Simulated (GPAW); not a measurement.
AlPt, 2 atoms in the cell. It takes space group Pm-3m (No. 221, cubic). Conventional cell: a = 3.092 Å, b = 3.092 Å, c = 3.092 Å, α = 90.00°, β = 90.00°, γ = 90.00°. Around Pt (site symmetry m-3m) lie 8 Al at 2.68 Å. Al (site symmetry m-3m) has 8 Pt at 2.68 Å as nearest neighbours. Measurements of this composition are mostly on another form, of space group No. 198.

* Program: GPAW 26.7.0
* Task: single point
* Functional: PBE
* Potentials or basis: GPAW PAW data sets (gpaw-data 1.2.1)
* Cutoff: 500 eV
* Basis: pw
* k mesh: 7 × 7 × 7
* Occupations: fermi-dirac, width 0.05 eV
* Spin: no spin polarisation
* Maxiter: 120
* Convergence: default

Potentials or basis: GPAW PAW data sets (gpaw-data 1.2.1), pw.

Command:

```sh
$ OMP_NUM_THREADS=1 python run.py
```

Hardware: 1 thread of Arm Neoverse V2, on a shared host.

Estimate the wall time of this run.

Wall time 4.6 s on 1 thread of Arm Neoverse V2, with other jobs on the host, peak memory 0.15 GiB. Counts: scf iterations 9, plane waves 764, bands 20, k points 20.
